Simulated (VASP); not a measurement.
**RbCdF$_{3}$ (database structure), r²SCAN single-point calculation: VASP's output and the unnamed code's**

POSCAR

```
Rb Cd F
 1.0000000000000000
     4.4145942294636367   -0.0000000000000000   -0.0000000000000000
     0.0000000000000000    4.4145942294636367    0.0000000000000000
    -0.0000000000000000    0.0000000000000000    4.4145942294636367
 Rb  Cd  F
   1   1   3
Cartesian
  0.0000000000000000 -0.0000000000000000 -0.0000000000000000
  2.2072971147318183  2.2072971147318183  2.2072971147318183
 -0.0000000000000000  2.2072971147318183  2.2072971147318183
  2.2072971147318183  0.0000000000000000  2.2072971147318183
  2.2072971147318183  2.2072971147318183 -0.0000000000000000
```

VASP ran with the recommended PBE PAW datasets (42 valence electrons in the cell).

From OUTCAR

```
k-points           NKPTS =     20   k-points in BZ     NKDIM =     20   number of bands    NBANDS=     29

   NELECT =      42.0000    total number of electrons

   dimension x,y,z NGX =    36 NGY =   36 NGZ =   36
   dimension x,y,z NGXF=    72 NGYF=   72 NGZF=   72

  energy-cutoff  :      520.00
  volume of cell :       86.03
      direct lattice vectors                 reciprocal lattice vectors
     4.414594229  0.000000000  0.000000000     0.226521385  0.000000000  0.000000000
     0.000000000  4.414594229  0.000000000     0.000000000  0.226521385  0.000000000
     0.000000000  0.000000000  4.414594229     0.000000000  0.000000000  0.226521385

 k-points in reciprocal lattice and weights: KPOINTS created by Atomic Simulation Env
   0.00000000  0.00000000  0.00000000       0.005
   0.16666667  0.00000000  0.00000000       0.028
   0.33333333  0.00000000  0.00000000       0.028
   0.50000000  0.00000000  0.00000000       0.014
   0.16666667  0.16666667  0.00000000       0.056
   0.33333333  0.16666667  0.00000000       0.111
   0.50000000  0.16666667  0.00000000       0.056
   0.33333333  0.33333333  0.00000000       0.056
   ...

 E-fermi :  -1.7795

 k-point     1 :       0.0000    0.0000    0.0000
  band No.  band energies     occupation
      1     -26.4789      2.00000
      2     -23.8453      2.00000
      3     -23.6070      2.00000
      4     -23.6070      2.00000
      5     -10.0176      2.00000
      6     -10.0176      2.00000
      7     -10.0176      2.00000
      8      -6.9051      2.00000
      9      -6.9051      2.00000
     10      -6.9051      2.00000
     11      -6.4718      2.00000
     12      -6.4718      2.00000
     13      -5.0910      2.00000
     14      -5.0910      2.00000
     15      -5.0910      2.00000
     16      -3.6598      2.00000
     17      -3.6598      2.00000
     18      -3.6598      2.00000
     19      -3.5042      2.00000
     20      -3.5042      2.00000
     21      -3.5042      2.00000
     22       2.0721      0.00000
     23       6.8582      0.00000
     24       6.8582      0.00000
     25       8.0895      0.00000
     26       9.6360      0.00000
     27       9.6360      0.00000
     28       9.6360      0.00000
     29      11.5605      0.00000

 k-point     2 :       0.1667    0.0000    0.0000
  band No.  band energies     occupation
      1     -26.4725      2.00000
      2     -23.8322      2.00000
      3     -23.6100      2.00000
      4     -23.6061      2.00000
      5     -10.0287      2.00000
      6     -10.0070      2.00000
      7     -10.0070      2.00000
      8      -7.0580      2.00000
      9      -6.9510      2.00000
     10      -6.9510      2.00000
     11      -6.9042      2.00000
     12      -6.4715      2.00000
     13      -5.0708      2.00000
     14      -5.0708      2.00000
     15      -4.6010      2.00000
     16      -3.6944      2.00000
     17      -3.6468      2.00000
     18      -3.6468      2.00000
     19      -3.5689      2.00000
     20      -3.4998      2.00000
     21      -3.4998      2.00000
     22       2.5339      0.00000
     23       7.0396      0.00000
     24       7.0503      0.00000
     25       8.1883      0.00000
     26       9.4574      0.00000
     27       9.4574      0.00000
     28       9.6959      0.00000
     29      11.6505      0.00000

 k-point     3 :       0.3333    0.0000    0.0000
  band No.  band energies     occupation
      1     -26.4596      2.00000
      2     -23.8082      2.00000
      3     -23.6128      2.00000
      4     -23.6049      2.00000
      5     -10.0508      2.00000
      6      -9.9856      2.00000
      7      -9.9856      2.00000
      8      -7.7800      2.00000
      9      -7.0357      2.00000
     10      -7.0357      2.00000
     11      -6.9026      2.00000
     12      -6.4709      2.00000
     13      -5.0429      2.00000
     14      -5.0429      2.00000
     15      -4.2099      2.00000
     16      -3.7621      2.00000
     17      -3.6464      2.00000
     18      -3.6464      2.00000
     19      -3.5481      2.00000
     20      -3.4592      2.00000
     21      -3.4592      2.00000
     22       3.6748      0.00000
     23       6.7290      0.00000
     24       7.4647      0.00000
     25       9.1242      0.00000
     26       9.2002      0.00000
     27       9.2002      0.00000
     28       9.8265      0.00000
     29      11.8791      0.00000

 ...

  Total        0.3345272      0.3345272      0.3345272     -0.0000000      0.0000000     -0.0000000
  in kB        6.2297362      6.2297362      6.2297362     -0.0000000      0.0000000     -0.0000000
  external PRESSURE =       6.2297362 kB  Pullay stress =       0.0000000 kB

 POSITION                                       TOTAL-FORCE (eV/Angst)
 -----------------------------------------------------------------------------------
      0.00000      0.00000      0.00000         0.000000      0.000000      0.000000
      2.20730      2.20730      2.20730         0.000000      0.000000      0.000000
      0.00000      2.20730      2.20730         0.000000      0.000000      0.000000
      2.20730      0.00000      2.20730         0.000000      0.000000      0.000000
      2.20730      2.20730      0.00000         0.000000      0.000000      0.000000
 -----------------------------------------------------------------------------------
    total drift:                                0.000000      0.000000      0.000000

  FREE ENERGIE OF THE ION-ELECTRON SYSTEM (eV)
  ---------------------------------------------------
  free  energy   TOTEN  =       -56.7883996569 eV

  energy  without entropy=      -56.7883996569  energy(sigma->0) =      -56.78839966
```

Each program uses its own PAW datasets. VASP's cell holds 42 valence electrons and the unnamed code's 50. The unnamed code's stress includes a Pulay correction; VASP's doesn't.

Question: What does the unnamed code give for the same cell and level of theory?

Answer: gap between bands v and c 3.96 eV; least direct gap 5.62 eV; pressure 0.0 GPa.

The unnamed code printed

```
SCF 1 converged in 7 iterations: F = -13980.302381 eV  dr2 = 2.51e-8
  greatest PAW one-centre occupation: 1.003 electrons in one spin orbital (limit 2), on the Cd atom at site 1 (counted from 0), in its partial waves of l = 1
NSCF: frozen V_eff on 4 k-points
SCF converged after 7 iterations
Free energy (F): -13980.302381 eV
Harris-Foulkes:  -13980.302381 eV  (|F-HF|=4.35e-9)
Internal energy: -13980.302381 eV  (E = F + TS)
E sigma→0 (E₀):  -13980.302381 eV
Fermi energy:    3.993269 eV
--- Per-component energies (eV) ---
  E_band       = -693.159068
  E_kinetic    = 1324.303268
  E_local      = -6463.461448  (includes V_loc(G=0)·N_el)
  E_nonlocal   = 428.826684
  E_hartree    = 2762.097883
  E_xc         = -531.331608
  E_vxc        = -745.951615  (∫ρ·V_xc dr)
  E_paw        = -7353.242403  (= ΣΔE_a)
  E_vpaw       = -812.182000  (= ΣTr[D̂ρ^β])
  E_aug_tail   = 0.003072  (compensation charges beyond the density's cutoff)
  E_vtau       = 51.101448  (kinetic-family band-sum trace: ∫τ·v_τ [+ j·A + Jᵃ·Aᵃ] dr)
  E_ewald      = -4146.691956
  E_core_change = -0.805873  (= ΣΔE_core)
  E_smearing   = -0.000000  (= −TS)
  E_closure    = -0.000000  (closes the sum)
  Σ components = -13980.302381   (vs F -13980.302381, Δ=0.00e0)
--- Forces (eV/Å), atoms counted from 1 ---
  atom   1  Rb    -0.00000000    -0.00000000    -0.00000000
  atom   2  Cd     0.00000000    -0.00000000    -0.00000000
  atom   3  F      0.00000000     0.00000000     0.00000000
  atom   4  F      0.00000000    -0.00000000    -0.00000000
  atom   5  F      0.00000000     0.00000000     0.00000000
  max |Σ_I F_I| component: 5.69e-29 eV/Å
--- Stress (GPa, compression-positive) ---
        0.035728       0.000000       0.000000
        0.000000       0.035728      -0.000000
       -0.000000      -0.000000       0.035728
  P = ⅓ Tr σ = 0.0357 GPa (0.357 kbar)
--- Band table (eV; the first three rows and the last of 20) ---
  k-point 0: bands = ["-97.5453", "-57.7577", "-57.7577", "-57.7577", "-20.6595", "-17.9965", "-17.7584", "-17.7584", "-4.1793", "-4.1793", "-4.1793", "-1.1028", "-1.1028", "-1.1028", "-0.6633", "-0.6633", "0.7630", "0.7630", "0.7630", "2.1778", "2.1778", "2.1778", "2.3284", "2.3284", "2.3284", "7.9499", "12.7212", "12.7212", "13.9632", "15.4948"]
  k-point 1: bands = ["-97.5453", "-57.7578", "-57.7577", "-57.7577", "-20.6532", "-17.9831", "-17.7615", "-17.7578", "-4.1905", "-4.1688", "-4.1688", "-1.2372", "-1.1475", "-1.1475", "-1.1020", "-0.6630", "0.7827", "0.7827", "1.2451", "2.1436", "2.1905", "2.1905", "2.2647", "2.3338", "2.3338", "8.4095", "12.9014", "12.9117", "14.0543", "15.3088"]
  k-point 2: bands = ["-97.5453", "-57.7579", "-57.7577", "-57.7577", "-20.6405", "-17.9590", "-17.7646", "-17.7566", "-4.2126", "-4.1477", "-4.1477", "-1.9510", "-1.2302", "-1.2302", "-1.1004", "-0.6625", "0.8101", "0.8101", "1.6346", "2.0769", "2.1893", "2.1893", "2.2891", "2.3779", "2.3779", "9.5481", "12.5870", "13.3228", "14.9820", "15.0433"]
  k-point 19: bands = ["-97.5454", "-57.7580", "-57.7580", "-57.7580", "-20.6091", "-17.7720", "-17.7720", "-17.7720", "-4.3882", "-4.3882", "-4.3882", "-2.4489", "-2.4489", "-1.4133", "-1.4133", "-1.4133", "-0.8986", "2.2564", "2.2564", "2.2564", "2.5890", "2.5890", "2.5890", "3.9933", "3.9933", "12.3750", "12.3750", "12.3750", "13.5779", "16.1815"]
```

The r2SCAN single point behind this (5 atoms in its input) took 2.5 min (wall time) on one MPI rank of Intel Xeon Platinum 8488C. The command was `mpirun -np 1 vasp_std`. The host was shared, so the time is rough.
